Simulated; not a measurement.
Bands of InP

```
In P
1.0
     0.00000    2.93050    2.93050
     2.93050    0.00000    2.93050
     2.93050    2.93050    0.00000
In P
1 1
Direct
  0.00000 0.00000 0.00000
  0.75000 0.75000 0.75000
```

Atom numbers follow the list: In1, P2.

Conventional cell: a = 5.861 Å, b = 5.861 Å, c = 5.861 Å, α = 90.00°, β = 90.00°, γ = 90.00°. In (atom 1) is surrounded by 4 P at 2.54 Å. P (atom 2) has 4 In at 2.54 Å as nearest neighbours.

The cell is COD entry 1010146, as deposited and not checked against the literature; nothing was relaxed. It is an old determination, and later ones may differ.

Spin–orbit coupling is left out, though it moves levels of the heavy atoms by tenths of an eV or more.

Method: DFT, PBE, all-electron LAPW, scalar-relativistic.

Numerical set-up: a Γ-centred 11×11×11 k mesh, Fermi–Dirac smearing of 0.03 eV, basis error target 0.25 meV/atom, no spin polarisation.

Points in fractions of the reciprocal vectors of this cell: Γ (0, 0, 0), X (-0.5, -0.5, 0), U (-0.375, -0.375, 0.25), K (-0.375, 0, 0.375), L (0, 0, 0.5), W (-0.5, -0.25, 0.25). The path joins them by straight lines in the order Γ–X–U–K–Γ–L–W–X; legs that retrace an earlier one aren't tabulated. Energies are in eV from the top of the valence band.

Q: Is there a gap, and where are the band edges?

A: 0.71 eV, direct at Γ.

Q: List the levels between -8 and 4 eV at the symmetry points.

A: 
Γ: 0.00 (×3), 0.71
X: -5.75, -2.32 (×2), 1.77, 2.27
U: -5.60, -3.30, -1.94, 2.37
K: -5.60, -3.30, -1.94, 2.37
L: -5.73, -0.97 (×2), 1.50
W: -5.59, -2.95, -2.91

Kohn–Sham gaps of semilocal functionals usually fall short of measured ones.

The run behind this (2 atoms in its input) took 30 s (wall time) on one thread (processor not recorded). Command: `dft run input.yaml --threads 1 --pin off --max-ram 2048MiB --backend cpu --events-out ev --progress --plain --runs-dir out`. The program was a development build.
